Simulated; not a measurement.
## Li3Sb: the gap against volume

Li3Sb, Fm-3m, a = 6.544 Å. The structure is a COD entry; whether it is the stable form wasn't checked. The program: r2SCAN, PAW, 500 eV, Γ-centred 8×8×8 mesh on 4 atoms, Gaussian smearing 0.02 eV; no spin polarisation. Symmetry fixes shape and atoms, so the cell is only scaled; x = ln(V/V0) with V0 = 17.519 Å³/atom. The gap is read at the mesh points alone.

```tsv
x	gap y (eV)
-0.1278	1.165
-0.0943	?
-0.0619	1.135
-0.0305	1.120
0.0000	1.106
0.0296	1.093
0.0583	1.080
0.0953	1.063
```

**Question.** Fit a straight line to the other rows, give the volume deformation potential of the gap and its pressure coefficient, and predict the missing gap. B0 = 33.7 GPa.

**Answer.** Means x = -0.005286, y = 1.1089; Σ(Δx)² = 0.03426, ΣΔxΔy = -0.01566; the slope is their ratio. y = 1.106 − 0.4570 x. The slope is the deformation potential a = dE_g/d ln V = -0.46 eV, and dE_g/dP = −a/B0 = 13.6 meV/GPa. At x = -0.0943 the fit asked for gives 1.149 eV. The run gave 1.150 eV, so the fit is 0.001 eV too low, within twice the rms miss on the fitted rows (0.0006 eV).

Spin-orbit coupling is left out, which matters for the bands of heavy elements. Semilocal functionals give gaps under the measured ones; changes of the gap mostly carry over better.

Wall time of the runs with 4 atoms in the input, where recorded: r2SCAN single point (7 runs), 7.2 to 9.6 s each; r2SCAN cell relaxation, 22 s. They ran on one thread of Arm Neoverse V1. Each time covers all that its run computed. The hosts were shared with other jobs. The program was a development build.
